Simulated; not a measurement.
# MgF2 with indium replacing Mg: do the settings matter for the field gradients?

This input was run with an electronic-structure code:

```yaml
crystal:
  lattice:
    - [0.0, 5.012339, 5.012339]
    - [5.012339, 0.0, 5.012339]
    - [5.012339, 5.012339, 0.0]
  atoms:
    - { symbol: In, position: [0.5, 0.0, 0.0] }
    - { symbol: Mg, position: [0.0, 0.5, 0.5] }
    - { symbol: Mg, position: [0.0, 0.0, 0.5] }
    - { symbol: Mg, position: [0.5, 0.5, 0.0] }
    - { symbol: Mg, position: [0.0, 0.5, 0.0] }
    - { symbol: Mg, position: [0.5, 0.0, 0.5] }
    - { symbol: Mg, position: [0.0, 0.0, 0.0] }
    - { symbol: Mg, position: [0.5, 0.5, 0.5] }
    - { symbol: F, position: [0.3300365, 0.5098905, 0.8300365] }
    - { symbol: F, position: [0.8300365, 0.0098905, 0.3300365] }
    - { symbol: F, position: [0.5098905, 0.8300365, 0.3300365] }
    - { symbol: F, position: [0.0098905, 0.3300365, 0.8300365] }
    - { symbol: F, position: [0.8300365, 0.3300365, 0.5098905] }
    - { symbol: F, position: [0.3300365, 0.8300365, 0.0098905] }
    - { symbol: F, position: [0.3300365, 0.3300365, 0.3300365] }
    - { symbol: F, position: [0.8300365, 0.8300365, 0.8300365] }
    - { symbol: F, position: [0.1699635, 0.1699635, 0.1699635] }
    - { symbol: F, position: [0.6699635, 0.6699635, 0.6699635] }
    - { symbol: F, position: [0.6699635, 0.1699635, 0.9901095] }
    - { symbol: F, position: [0.1699635, 0.6699635, 0.4901095] }
    - { symbol: F, position: [0.9901095, 0.6699635, 0.1699635] }
    - { symbol: F, position: [0.4901095, 0.1699635, 0.6699635] }
    - { symbol: F, position: [0.1699635, 0.9901095, 0.6699635] }
    - { symbol: F, position: [0.6699635, 0.4901095, 0.1699635] }
total_charge: 2
kpoints:
  mp_grid: { grid: [3, 3, 3] }
scf:
  occupations: { method: fermi_dirac, width: 0.01 }
hamiltonian:
  xc: lda
  pseudopotentials: { kind: paw }
output:
  forces: true
  stress: true
  populations: true
  efg:
    quadrupole_moments_barn: { In: 0.772, Mg: 0.1994 }
    contact_densities: true
```

It converged. Of its output the block on the nuclei alone is shown, without the SCF iterations, energies, forces and stress (one atom of each set):

```
--- PAW observables at the nuclei: V_zz in 10²¹ V/m², potentials from the cell's mean, atoms counted from 1 ---
  atom   1  In V_zz =   +10.343708   η = 0.0000   by run symmetry: allowed   C_q = +193.0847 MHz
            electrostatic potential = -7934.612557 V   contact ρ = 1128343.753861 e/Å³
  atom   2  Mg V_zz =    +1.160654   η = 0.0000   by run symmetry: allowed   C_q = +5.5961 MHz
            electrostatic potential = -1101.330114 V   contact ρ = 7711.835399 e/Å³
  atom   3  Mg V_zz =    +1.194816   η = 0.2676   by run symmetry: allowed   C_q = +5.7608 MHz
            electrostatic potential = -1101.057417 V   contact ρ = 7711.853784 e/Å³
  atom   4  Mg V_zz =    +1.161724   η = 0.2769   by run symmetry: allowed   C_q = +5.6012 MHz
            electrostatic potential = -1101.071870 V   contact ρ = 7711.832109 e/Å³
  atom   9  F  V_zz =    -1.496535   η = 0.0000   by run symmetry: allowed
            electrostatic potential = -736.797930 V   contact ρ = 3084.386426 e/Å³
  atom  10  F  V_zz =    -0.237825   η = 0.0000   by run symmetry: allowed
            electrostatic potential = -736.801456 V   contact ρ = 3084.493965 e/Å³
  atom  11  F  V_zz =    +6.401374   η = 0.9999   by run symmetry: allowed
            electrostatic potential = -736.371997 V   contact ρ = 3084.454030 e/Å³
  atom  12  F  V_zz =    -1.523202   η = 0.3050   by run symmetry: allowed
            electrostatic potential = -736.943638 V   contact ρ = 3084.344307 e/Å³
```

Task: Can these gradients be trusted, and how do they compare with a run on standard settings?

Result: Only as results of these settings. Against the standard input the change is `total_charge`: 1 → 2; `hamiltonian.xc`: pbe → lda. A site carries the number of its first atom; V_zz in 10²¹ V/m².

```csv
site,V_zz standard,η standard,V_zz here,η here
In,10.33,0.00,10.34,0.00
Mg2,1.30,0.00,1.16,0.00
Mg3,1.41,0.35,1.19,0.27
Mg4,1.34,0.38,1.16,0.28
F9,-4.19,0.00,-1.50,0.00
F10,-5.46,0.00,-0.24,0.00
F11,-6.98,0.89,6.40,1.00
F12,-4.82,0.04,-1.52,0.30
```

The largest change of V_zz along a kept axis is on F10, from -5.46 to -0.24. In per cent, |V_zz| changes by 0 on In, -96 to -64 on F (all sites that start above 2, bar those whose gradient vanishes or changes sign or whose main axis turns by over 40°). Where |V_zz| stays above 0.1 and the axes keep their order, η moves most on F12, from 0.04 to 0.30. On F11 the largest principal value lies along another axis in the second run, so the two V_zz can't be compared directly. The changed cell holds a charge of +2 on a uniform background, so it isn't the same centre. It has an odd number of electrons and no spin polarisation, so the extra carrier is shared by both spins and spread out, where a real one carries spin and can localise. The gap no longer holds the Fermi energy in the changed run, so its gradients also hang on the k-mesh and the smearing. SCF iterations: 8 and 11.

On the reference run: The defect repeats with the cell of 24 atoms, so it feels its images: sites between two images don't show the values beside a lone defect, and zeros or small values of η there can come from the images' arrangement. F and Mg carry a gradient in the pure host already, so the values there aren't the defect's effect alone. A uniform background compensates the cell's charge. Without spin–orbit coupling (the program notes it for In) the gradients can shift by some per cent, and by up to a factor of two, as the program warns. The cell keeps the host's lattice, where the PBE pressure is 6 GPa (in a charged cell this depends on the convention for the mean potential). The neighbours have not yet relaxed around the defect (largest force 0.90 eV/Å), so a real crystal will differ.

Timing: of two timed runs behind this (inputs of 24 atoms), the shorter took 14 s of wall time and the longer 15 s, on one thread of Intel Xeon Platinum 8488C (Sapphire Rapids). Launch command: `dft run input.yaml --threads 1 --pin off --max-ram 3072MiB --backend cpu --events-out ev --progress --plain --runs-dir out`. The machines were shared, so the times are rough. The program was a development build.
